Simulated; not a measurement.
# Si7Ge: tests of the settings

Aim, for Si7Ge: make a base run at the listed cell, then relax the cell with several choices of functional.

Computed with an electronic-structure code (DFT PBE, scalar-relativistic, plane waves, PAW for the base; runs at other levels say so in their headings and inputs, unless a step's input says otherwise).

## (1) The starting structure

The structure is cubic, space group P-43m (No. 215). The conventional cell has a = 5.465 Å, b = 5.465 Å, c = 5.465 Å, α = 90.00°, β = 90.00°, γ = 90.00°. Si (site symmetry 3m) is surrounded by 3 Si at 2.36 Å and 1 Ge at 2.39 Å. Around Si (site symmetry -42m) lie 4 Si at 2.36 Å. Around Ge (site symmetry -43m) lie 4 Si at 2.39 Å.

Structure file:

```
CELL_PARAMETERS angstrom
5.46540 0.00000 0.00000
0.00000 5.46540 0.00000
0.00000 0.00000 5.46540
ATOMIC_POSITIONS crystal
Si 0.25262 0.25262 0.25262
Si 0.00000 0.50000 0.50000
Si 0.50000 0.50000 0.00000
Si 0.50000 0.00000 0.50000
Si 0.74738 0.25262 0.74738
Si 0.74738 0.74738 0.25262
Si 0.25262 0.74738 0.74738
Ge 0.00000 0.00000 0.00000
```

The structure comes from the Materials Project (structure only); it is used as listed.

## (2) Probe: one point at the start

Input file input.yaml:

```yaml
crystal:
  lattice:
    - [5.46539507, 0.0, 0.0]
    - [0.0, 5.46539507, 0.0]
    - [0.0, 0.0, 5.46539507]
  atoms:
    - { symbol: Si, position: [0.25261521, 0.25261521, 0.25261521] }
    - { symbol: Si, position: [0.0, 0.5, 0.5] }
    - { symbol: Si, position: [0.5, 0.5, 0.0] }
    - { symbol: Si, position: [0.5, 0.0, 0.5] }
    - { symbol: Si, position: [0.74738479, 0.25261521, 0.74738479] }
    - { symbol: Si, position: [0.74738479, 0.74738479, 0.25261521] }
    - { symbol: Si, position: [0.25261521, 0.74738479, 0.74738479] }
    - { symbol: Ge, position: [0.0, 0.0, 0.0] }
basis:
  ecutwfc: 420
kpoints:
  mp_grid: { grid: [4, 4, 4] }
hamiltonian:
  xc: pbe
scf:
  occupations: { method: gaussian, width: 0.1 }
output:
  forces: true
  stress: true
  eigenvalues: true
```

On the command line:

```
$ dft run input.yaml --threads 2 --pin off --max-ram 5120MiB --backend cpu --events-out ev --progress --plain --runs-dir out
```

What it wrote, shortened:

```text
[...]
SCF converged after 6 iterations
Free energy (F): -8745.554290 eV
[...]
E sigma→0 (E₀):  -8745.554259 eV
Entropy (-TS):   -0.000061 eV (-0.008 meV/atom)
Fermi energy:    6.727663 eV
[...]
--- Forces (eV/Å), atoms counted from 1 ---
  atom   1  Si     0.02741699     0.02741699     0.02741699
  atom   2  Si    -0.00000000     0.00000000    -0.00000000
  atom   3  Si    -0.00000000     0.00000000     0.00000000
  atom   4  Si    -0.00000000     0.00000000    -0.00000000
  atom   5  Si    -0.02741699     0.02741699    -0.02741699
  atom   6  Si    -0.02741699    -0.02741699     0.02741699
  atom   7  Si     0.02741699    -0.02741699    -0.02741699
  atom   8  Ge    -0.00000000     0.00000000     0.00000000
[...]
--- Stress (GPa, compression-positive) ---
        1.735975       0.000000       0.000000
        0.000000       1.735975      -0.000000
        0.000000      -0.000000       1.735975
  P = ⅓ Tr σ = 1.7360 GPa (17.360 kbar)
--- Band table (eV; the first three rows and the last of 10) ---
  k-point 0: bands = ["-17.6032", "-17.6032", "-17.6032", "-17.5783", "-17.5783", "-5.5349", "-1.8775", "-1.3422", "-1.3422", "-1.3165", "-1.3165", "-1.3165", "3.6190", "3.6190", "3.6190", "3.6750", "3.6750", "3.6750", "6.5176", "6.5176", "6.5176", "6.9126", "7.2921", "7.2921", "7.2921", [...]
[...]
```

Wall time 7.1 s (2 threads of AMD EPYC (Zen 3), shared host); peak memory 0.38 GiB.

The probe gives pressure 1.7 GPa, largest force 0.05 eV/Å, gap on this mesh 0.39 eV. The gap decides the next run's mesh: 8×8×8 points and a smearing of 0.02 eV.

## (3) Base run on a denser mesh

input.yaml, as its differences from that of step 2:

```diff
@@ -17,3 +17,3 @@
 kpoints:
-  mp_grid: { grid: [4, 4, 4] }
+  mp_grid: { grid: [8, 8, 8] }
 hamiltonian:
@@ -21,3 +21,3 @@
 scf:
-  occupations: { method: gaussian, width: 0.1 }
+  occupations: { method: gaussian, width: 0.02 }
 output:
@@ -26 +26,2 @@
   eigenvalues: true
+  populations: true
```

On the command line:

```
$ dft run input.yaml --threads 2 --pin off --max-ram 5120MiB --backend cpu --events-out ev --progress --plain --runs-dir out
```

What it wrote, shortened:

```text
Warning: RAYON_NUM_THREADS=2 ignored (pool sized by the plan → 2); use --threads N
[...]
Pseudopotentials: kind: paw
Pseudopotential: Si, paw, valence charge 4, recommended cutoff 420 eV (normal), Si.paw
Pseudopotential: Ge, paw, valence charge 14, recommended cutoff 420 eV (normal), Ge.paw
Functional definition: PBE
[...]
Crystal: 8 atoms, lattice volume = 163.254 Å³
Basis set: ecut = 420 eV, 3191 PW (Γ), exchange–correlation on 80×80×80 points (8 copies of the dense FFT grid, shifted against one another)
Bands: 29, of which v1, the nominal top of the filled ones, is band 21 counted from 1 (20 counted from 0)
Symmetry: 24 space group operations
Space group: P-43m (ITA 215), of the structure as read, at distance tolerance 5.5e-5 Å
k-points: 35 of 512 (time reversal used)
[...]
  atom   1  Si     0.02780375     0.02780375     0.02780375
  atom   2  Si    -0.00000000     0.00000000     0.00000000
  atom   3  Si    -0.00000000     0.00000000    -0.00000000
  atom   4  Si    -0.00000000     0.00000000    -0.00000000
  atom   5  Si    -0.02780375     0.02780375    -0.02780375
  atom   6  Si    -0.02780375    -0.02780375     0.02780375
  atom   7  Si     0.02780375    -0.02780375    -0.02780375
  atom   8  Ge    -0.00000000     0.00000000    -0.00000000
[...]
--- Stress (GPa, compression-positive) ---
        1.726047       0.000000       0.000000
        0.000000       1.726047      -0.000000
        0.000000      -0.000000       1.726047
  P = ⅓ Tr σ = 1.7260 GPa (17.260 kbar)
--- Band table (eV; the first three rows and the last of 35) ---
[... band rows left out ...]
[...]
--- Löwdin populations: 8 sites ---
  site symbol       q [e]
     0     Si      3.9448
     1     Si      3.9641
     2     Si      3.9641
     3     Si      3.9641
     4     Si      3.9448
     5     Si      3.9448
     6     Si      3.9448
     7     Ge     14.0471
  spilling = 0.006696 (of n_electrons = 42.000000)
```

It took 21 s on 2 threads of AMD EPYC (Zen 3), shared host; peak memory 0.48 GiB.

Per atom:

```tsv
atom	Löwdin electrons
Si1	3.94
Si2	3.96
Si3	3.96
Si4	3.96
Si5	3.94
Si6	3.94
Si7	3.94
Ge8	14.05
```

The Löwdin counts miss 0.28 of the 42 electrons, which the atomic orbitals do not span, so they are no charges.

Read-out: -1093.1970 eV/atom at zero smearing, pressure 1.73 GPa, largest force 0.048 eV/Å and a gap of 0.40 eV on the mesh.

## (4) Relaxing with functional LDA

input.yaml, as its differences from that of step 3:

```diff
@@ -19,3 +19,3 @@
 hamiltonian:
-  xc: pbe
+  xc: lda
 scf:
@@ -26,2 +26,6 @@
   eigenvalues: true
-  populations: true
+relax:
+  adjacent_minimum: "off"
+  f_tol: 0.01
+  max_steps: 60
+  cell: { stress_tol: 0.05 }
```

On the command line:

```
$ dft run input.yaml --threads 2 --pin off --max-ram 5120MiB --backend cpu --events-out ev --progress --plain --runs-dir out
```

What it wrote:

```text
Warning: RAYON_NUM_THREADS=2 ignored (pool sized by the plan → 2); use --threads N
Engine: dft, x86_64-unknown-linux-gnu
Pseudopotentials: kind: paw
Pseudopotential: Si, paw, valence charge 4, recommended cutoff 420 eV (normal), Si.paw
Pseudopotential: Ge, paw, valence charge 14, recommended cutoff 420 eV (normal), Ge.paw
Functional definition: SPW92
  exchange = slater_x
  correlation = pw_c
Crystal: 8 atoms, lattice volume = 163.254 Å³
Basis set: ecut = 420 eV, 3191 PW (Γ)
Bands: 29, of which v1, the nominal top of the filled ones, is band 21 counted from 1 (20 counted from 0)
Symmetry: 24 space group operations
Space group: P-43m (ITA 215), of the structure as read, at distance tolerance 5.5e-5 Å
k-points: 35 of 512 (time reversal used)
Non-local potential: Si, projectors of the file, l = 0: 2, l = 1: 2, l = 2: 2
Non-local potential: Ge, projectors of the file, l = 0: 2, l = 1: 2, l = 2: 3, l = 3: 1
PAW form: soft (Blöchl's): semilocal exchange-correlation on the pseudo side does not see the compensation charge
PAW frozen core: Si, regenerated for the run's functional, and the local potential with it (the file was generated under x = pbe(κ = 0.804, μ = 0.2195149727645171), c = pbe(β = 0.06672455060314922))
PAW frozen core: Ge, regenerated for the run's functional, and the local potential with it (the file was generated under x = pbe(κ = 0.804, μ = 0.2195149727645171), c = pbe(β = 0.06672455060314922))
PAW one-centre angular grid: Si, 110 points (default); XC on 64 Gauss nodes
PAW one-centre angular grid: Ge, 590 points (default); XC on 64 Gauss nodes
Initial density: superposition of atomic densities (neutral atoms: chi_scale 0, normalization atom), corrected by the library's trained network
Initial wavefunctions: pseudopotential atomic-orbital guess
Functional: x = slater, c = lda
SCF iter   1: F=—  HF=-8476.214246 eV  |F-HF|=—  |Δ(HF+E_count)|=         —  Δρ=4.49e-3  dr2=2.37e-2  ethr=1.77e-3  ⟨swp⟩=7.6  Hψ=5300  notcnv=0  defer=2
preconditioner: auto → Resta (q_TF=auto, 2.176 Å⁻¹)  ε∞=5.4  [insulator: Δε(μ)=0.304 eV  Ē_g=7.874 eV  σ=0.020 eV  W_gap=1.00  n_scr=26 (ndim 8)  ℏωp=16.4 eV  f_vac=0.000  D(μ)=0.00/eV (n_scr^D=0)  ε∞_Penn≈5.4]
SCF iter   2: F=—  HF=-8476.209600 eV  |F-HF|=—  |Δ(HF+E_count)|=   4.65e-3  Δρ=2.57e-3  dr2=6.97e-3  ethr=5.65e-5  ⟨swp⟩=1.7  Hψ=1353  notcnv=0  defer=66
SCF iter   3: F=—  HF=-8476.208518 eV  |F-HF|=—  |Δ(HF+E_count)|=   1.08e-3  Δρ=5.84e-4  dr2=3.22e-4  ethr=1.66e-5  ⟨swp⟩=2.1  Hψ=1774  notcnv=0  defer=89
SCF iter   4: F=—  HF=-8476.208115 eV  |F-HF|=—  |Δ(HF+E_count)|=   4.03e-4  Δρ=2.08e-4  dr2=5.45e-5  ethr=7.67e-7  ⟨swp⟩=2.0  Hψ=1648  notcnv=0  defer=89
SCF iter   5: F=—  HF=-8476.208108 eV  |F-HF|=—  |Δ(HF+E_count)|=   6.89e-6  Δρ=8.65e-5  dr2=7.41e-6  ethr=1.30e-7  ⟨swp⟩=2.8  Hψ=1528  notcnv=0  defer=89
SCF iter   6: F=—  HF=-8476.208101 eV  |F-HF|=—  |Δ(HF+E_count)|=   6.60e-6  Δρ=1.98e-5  dr2=5.55e-7  ethr=1.76e-8  ⟨swp⟩=2.5  Hψ=1513  notcnv=0  defer=89
SCF iter   7: F=-8476.208101 eV  HF=-8476.208101 eV  |F-HF|=8.41e-9  |Δ(HF+E_count)|=   1.36e-7  Δρ=2.66e-6  dr2=8.77e-9  ethr=2.38e-10  ⟨swp⟩=9.6  Hψ=4388  notcnv=0
SCF 1 converged in 7 iterations: F = -8476.208101 eV  dr2 = 8.77e-9
relax step   1: F+E_penalty+E_count = -8476.20810101 eV  Δ(F+E_penalty+E_count) = +0.000e0 eV  max|allowed force component| = 1.691e-2 eV/Å  Δτ_max = 0.0000 Å  P = -1.986 GPa  Ω = 163.254 Å³  (7 SCF iters, dr2 threshold 1.00e-7 eV, accepted)
Crystal: 8 atoms, lattice volume = 160.348 Å³
Basis set: ecut = 420 eV, 3119 PW (Γ)
Initial density: handed on by an earlier stage of this run
Initial wavefunctions: those handed on with the density
iter 1 solved again at ethr=6.62e-6 eV; its pass at ethr=3.10e-3 eV (dr2=2.78e-3 eV) is discarded
SCF iter   1: F=—  HF=-8476.231896 eV  |F-HF|=—  |Δ(HF+E_count)|=         —  Δρ=1.12e-3  dr2=2.90e-3  ethr=6.62e-6  ⟨swp⟩=2.6  Hψ=5697  notcnv=0
preconditioner: auto → Resta (q_TF=auto, 2.182 Å⁻¹)  ε∞=5.4  [insulator: Δε(μ)=0.283 eV  Ē_g=7.946 eV  σ=0.020 eV  W_gap=1.00  n_scr=26 (ndim 8)  ℏωp=16.6 eV  f_vac=0.000  D(μ)=0.00/eV (n_scr^D=0)  ε∞_Penn≈5.4]
SCF iter   2: F=—  HF=-8476.231094 eV  |F-HF|=—  |Δ(HF+E_count)|=   8.02e-4  Δρ=6.34e-4  dr2=9.83e-4  ethr=6.62e-6  ⟨swp⟩=1.0  Hψ=1015  notcnv=0
SCF iter   3: F=—  HF=-8476.230751 eV  |F-HF|=—  |Δ(HF+E_count)|=   3.44e-4  Δρ=8.48e-5  dr2=1.38e-5  ethr=2.34e-6  ⟨swp⟩=2.7  Hψ=1615  notcnv=0
SCF iter   4: F=—  HF=-8476.230758 eV  |F-HF|=—  |Δ(HF+E_count)|=   7.58e-6  Δρ=3.16e-5  dr2=9.56e-7  ethr=3.29e-8  ⟨swp⟩=2.5  Hψ=1729  notcnv=0
SCF iter   5: F=-8476.230757 eV  HF=-8476.230758 eV  |F-HF|=4.17e-7  |Δ(HF+E_count)|=   5.00e-7  Δρ=1.18e-5  dr2=1.98e-7  ethr=1.90e-9  ⟨swp⟩=6.1  Hψ=4744  notcnv=0
SCF 2 converged in 5 iterations: F = -8476.230757 eV  dr2 = 1.98e-7
relax step   2: F+E_penalty+E_count = -8476.23075728 eV  Δ(F+E_penalty+E_count) = -2.266e-2 eV  max|allowed force component| = 7.088e-3 eV/Å  Δτ_max = 0.0027 Å  P = -0.394 GPa  Ω = 160.348 Å³  energy of the carried Pulay correction = +7.403e-4 eV  (5 SCF iters, dr2 threshold 8.00e-7 eV, accepted)
Crystal: 8 atoms, lattice volume = 159.641 Å³
iter 1 solved again at ethr=4.37e-7 eV; its pass at ethr=3.10e-3 eV (dr2=1.83e-4 eV) is discarded
SCF iter   1: F=—  HF=-8476.231866 eV  |F-HF|=—  |Δ(HF+E_count)|=         —  Δρ=2.85e-4  dr2=1.94e-4  ethr=4.37e-7  ⟨swp⟩=3.2  Hψ=5755  notcnv=0
preconditioner: auto → Resta (q_TF=auto, 2.184 Å⁻¹)  ε∞=5.4  [insulator: Δε(μ)=0.260 eV  Ē_g=7.958 eV  σ=0.020 eV  W_gap=1.00  n_scr=26 (ndim 8)  ℏωp=16.6 eV  f_vac=0.000  D(μ)=0.00/eV (n_scr^D=0)  ε∞_Penn≈5.4]
SCF iter   2: F=—  HF=-8476.231812 eV  |F-HF|=—  |Δ(HF+E_count)|=   5.37e-5  Δρ=1.60e-4  dr2=6.33e-5  ethr=4.37e-7  ⟨swp⟩=1.0  Hψ=1015  notcnv=0
SCF iter   3: F=—  HF=-8476.231791 eV  |F-HF|=—  |Δ(HF+E_count)|=   2.16e-5  Δρ=2.25e-5  dr2=1.10e-6  ethr=1.51e-7  ⟨swp⟩=2.6  Hψ=1599  notcnv=0
SCF iter   4: F=-8476.231791 eV  HF=-8476.231791 eV  |F-HF|=2.14e-7  |Δ(HF+E_count)|=   1.98e-7  Δρ=9.19e-6  dr2=9.08e-8  ethr=9.25e-10  ⟨swp⟩=5.7  Hψ=4502  notcnv=0
SCF 3 converged in 4 iterations: F = -8476.231791 eV  dr2 = 9.08e-8
relax step   3: F+E_penalty+E_count = -8476.23179053 eV  Δ(F+E_penalty+E_count) = -1.033e-3 eV  max|allowed force component| = 2.750e-3 eV/Å  Δτ_max = 0.0010 Å  P = +0.018 GPa  Ω = 159.641 Å³  energy of the carried Pulay correction = +9.226e-4 eV  (4 SCF iters, dr2 threshold 3.89e-7 eV, accepted)
Initial wavefunctions: pseudopotential atomic-orbital guess (no wavefunctions were taken with the density)
iter 1 solved again at ethr=1.73e-7 eV; its pass at ethr=3.10e-3 eV (dr2=7.25e-5 eV) is discarded
SCF iter   1: F=—  HF=-8476.230940 eV  |F-HF|=—  |Δ(HF+E_count)|=         —  Δρ=2.10e-5  dr2=1.60e-7  ethr=1.73e-7  ⟨swp⟩=3.2  Hψ=8009  notcnv=0
preconditioner: auto → Resta (q_TF=auto, 2.184 Å⁻¹)  ε∞=5.4  [insulator: Δε(μ)=0.256 eV  Ē_g=7.956 eV  σ=0.020 eV  W_gap=1.00  n_scr=26 (ndim 8)  ℏωp=16.6 eV  f_vac=0.000  D(μ)=0.00/eV (n_scr^D=0)  ε∞_Penn≈5.4]
SCF iter   2: F=—  HF=-8476.230944 eV  |F-HF|=—  |Δ(HF+E_count)|=   3.90e-6  Δρ=1.04e-5  dr2=3.49e-8  ethr=3.80e-10  ⟨swp⟩=2.1  Hψ=1692  notcnv=0
SCF iter   3: F=—  HF=-8476.230944 eV  |F-HF|=—  |Δ(HF+E_count)|=   6.18e-8  Δρ=2.98e-6  dr2=7.15e-9  ethr=8.31e-11  ⟨swp⟩=2.0  Hψ=1190  notcnv=0
SCF iter   4: F=—  HF=-8476.230944 eV  |F-HF|=—  |Δ(HF+E_count)|=   1.17e-9  Δρ=5.34e-7  dr2=3.64e-10  ethr=1.70e-11  ⟨swp⟩=2.1  Hψ=1729  notcnv=0
SCF iter   5: F=-8476.230944 eV  HF=-8476.230944 eV  |F-HF|=3.64e-12  |Δ(HF+E_count)|=  2.80e-10  Δρ=1.04e-7  dr2=1.89e-11  ethr=1.00e-12  ⟨swp⟩=4.3  Hψ=3476  notcnv=0
SCF 4 converged in 5 iterations: F = -8476.230944 eV  dr2 = 1.89e-11
relax step   4: F+E_penalty+E_count = -8476.23094442 eV  Δ(F+E_penalty+E_count) = +8.461e-4 eV  max|allowed force component| = 2.764e-3 eV/Å  Δτ_max = 0.0000 Å  P = +0.011 GPa  Ω = 159.641 Å³  stress off target by 1.09e-2 GPa  SCF on the basis re-selected at this cell (its energy is not comparable with the rows above)  (5 SCF iters)
basis re-selected at this cell: Δ(F+E_penalty+E_count) = +8.461e-4 eV, ΔP = -0.007 GPa vs the last step (what re-selecting the basis moved, of the pressure what is left beyond the Pulay correction that the steps carried, after the strain that the cell walked since its last selection, with what the two solves' SCF thresholds leave and, on support functions, any second-order correction that the steps lacked; it is no measure of the basis error at this ecutwfc). This SCF's stress stands 1.09e-2 GPa from its target on what of the cell is left free (relax.cell.stress_tol is 5.00e-2 GPa) and its largest allowed force component is 2.76e-3 eV/Å (relax.f_tol is 1.00e-2 eV/Å): within both
SCF converged after 5 iterations
Free energy (F): -8476.230944 eV
Harris-Foulkes:  -8476.230944 eV  (|F-HF|=3.64e-12)
Internal energy: -8476.230944 eV  (E = F + TS)
E sigma→0 (E₀):  -8476.230944 eV
Fermi energy:    6.687043 eV
--- Per-component energies (eV) ---
  E_band       = -133.527816
  E_kinetic    = 397.587554
  E_local      = -3216.782035  (includes V_loc(G=0)·N_el)
  E_nonlocal   = 612.086093
  E_hartree    = 1404.371300
  E_xc         = -460.065213
  E_vxc        = -396.613245  (∫ρ·V_xc dr)
  E_paw        = -5345.112775  (= ΣΔE_a)
  E_vpaw       = -338.549096  (= ΣTr[D̂ρ^β])
  E_aug_tail   = 0.000378  (compensation charges beyond the density's cutoff)
  E_ewald      = -1870.814889
  E_core_change = 2.498641  (= ΣΔE_core)
  E_smearing   = -0.000000  (= −TS)
  E_closure    = 0.000000  (closes the sum)
  Σ components = -8476.230944   (vs F -8476.230944, Δ=0.00e0)
--- Forces (eV/Å), atoms counted from 1 ---
  atom   1  Si    -0.00276374    -0.00276374    -0.00276374
  atom   2  Si     0.00000000     0.00000000    -0.00000000
  atom   3  Si     0.00000000     0.00000000    -0.00000000
  atom   4  Si     0.00000000     0.00000000    -0.00000000
  atom   5  Si     0.00276374    -0.00276374     0.00276374
  atom   6  Si     0.00276374     0.00276374    -0.00276374
  atom   7  Si    -0.00276374     0.00276374     0.00276374
  atom   8  Ge     0.00000000     0.00000000    -0.00000000
  max |Σ_I F_I| component: 2.78e-17 eV/Å
--- Stress (GPa, compression-positive) ---
        0.010881      -0.000000       0.000000
       -0.000000       0.010881       0.000000
        0.000000       0.000000       0.010881
  P = ⅓ Tr σ = 0.0109 GPa (0.109 kbar)
--- Band table (eV; the first three rows and the last of 35) ---
  k-point 0: bands = ["-17.7234", "-17.7234", "-17.7234", "-17.6961", "-17.6961", "-5.6585", "-1.9786", "-1.3643", "-1.3643", "-1.3453", "-1.3453", "-1.3453", "3.6129", "3.6129", "3.6129", "3.6513", "3.6513", "3.6513", "6.5580", "6.5580", "6.5580", "6.8144", "7.2065", "7.2065", "7.2065", "7.2656", "7.2656", "9.1089", "9.1089"]
  k-point 1: bands = ["-17.7234", "-17.7234", "-17.7234", "-17.6961", "-17.6961", "-5.5901", "-2.4628", "-1.7142", "-1.3430", "-1.3216", "-1.3216", "-0.4086", "3.4335", "3.4359", "3.4359", "3.4443", "3.6965", "3.6965", "6.0962", "6.2934", "6.2934", "6.9509", "7.3244", "7.5636", "7.5636", "7.5816", "7.6185", "8.9348", "9.4681"]
  k-point 2: bands = ["-17.7234", "-17.7234", "-17.7234", "-17.6961", "-17.6961", "-5.3862", "-3.2526", "-1.6914", "-1.2892", "-1.2616", "-1.2616", "0.6531", "3.0400", "3.0445", "3.0445", "3.0683", "3.8840", "3.8840", "5.1377", "5.7353", "5.7353", "7.0375", "7.9377", "8.3536", "8.4754", "8.4754", "8.5098", "8.5471", "10.2806"]
  k-point 34: bands = ["-17.7235", "-17.7235", "-17.7235", "-17.6959", "-17.6959", "-3.6817", "-3.1712", "-3.1712", "-3.1712", "-0.7944", "-0.5099", "-0.5099", "-0.5099", "5.2277", "5.2277", "5.2759", "5.2759", "5.2759", "5.4415", "5.4415", "5.4415", "7.5330", "8.0042", "8.0042", "8.0042", "9.7553", "9.7553", "9.7553", "9.9215"]
--- Relaxed structure (3 steps of the walk, 3 accepted, 1 SCFs on fresh bases) ---
  F+E_penalty+E_count = -8476.23094442 eV   max|allowed force component| = 2.764e-3 eV/Å   (the final SCF, on the basis selected at the relaxed cell)
  cell:  # Å, volume = 159.6407 Å³
    - [5.424768235395811, -2.5679065925163148e-34, -8.987673073807103e-34]
    - [-2.5679065925163148e-34, 5.424768235395811, -3.081487911019577e-33]
    - [-1.412348625883973e-33, -3.851859888774472e-33, 5.424768235395811]
  atoms:
    - { symbol: Si, position: [0.25244111791077634, 0.25244111791077634, 0.25244111791077634] }
    - { symbol: Si, position: [7.439092864736938e-21, 0.5, 0.5] }
    - { symbol: Si, position: [0.5, 0.5, 1.4878185729474267e-20] }
    - { symbol: Si, position: [0.5, 4.959395243158028e-21, 0.5] }
    - { symbol: Si, position: [0.7475588820892238, 0.25244111791077634, 0.7475588820892238] }
    - { symbol: Si, position: [0.7475588820892238, 0.7475588820892238, 0.25244111791077634] }
    - { symbol: Si, position: [0.25244111791077634, 0.7475588820892238, 0.7475588820892238] }
    - { symbol: Ge, position: [7.439092864736583e-21, 4.959395243157905e-21, 1.487818572947423e-20] }
```

Run time: 74 s. Hardware: 2 threads of AMD EPYC (Zen 3), shared host; peak memory 0.48 GiB.

Step by step:

```csv
step,energy from step 1 (eV/cell),largest force component (eV/Å),pressure (GPa),volume (Å³)
1,0.0000,0.0169,-1.99,163.25
2,-0.0227,0.0071,-0.39,160.35
3,-0.0237,0.0027,0.02,159.64
4,-0.0228,0.0028,0.01,159.64
```

Step 1 is the start. Step 4 repeats the geometry before it on a plane-wave basis chosen anew for that cell, so its energy need not be comparable with the rows above.

|  | before | after | change |
| --- | --- | --- | --- |
| a (Å) | 5.465 | 5.425 | -0.7 % |
| b (Å) | 5.465 | 5.425 | -0.7 % |
| c (Å) | 5.465 | 5.425 | -0.7 % |
| volume (Å³/atom) | 20.41 | 19.96 | -2.2 % |
| shortest distance (Å) | 2.358 | 2.341 | -0.7 % |
| space group (0.01 Å) | P-43m | P-43m | same |

Forces and stress were held to the start's 24 operations: a distortion of lower symmetry was not tested.

This run gives -1059.5289 eV/atom at zero smearing, volume 19.96 Å³/atom and a gap of 0.26 eV on the mesh.

(Continued in part 2 of 2.)
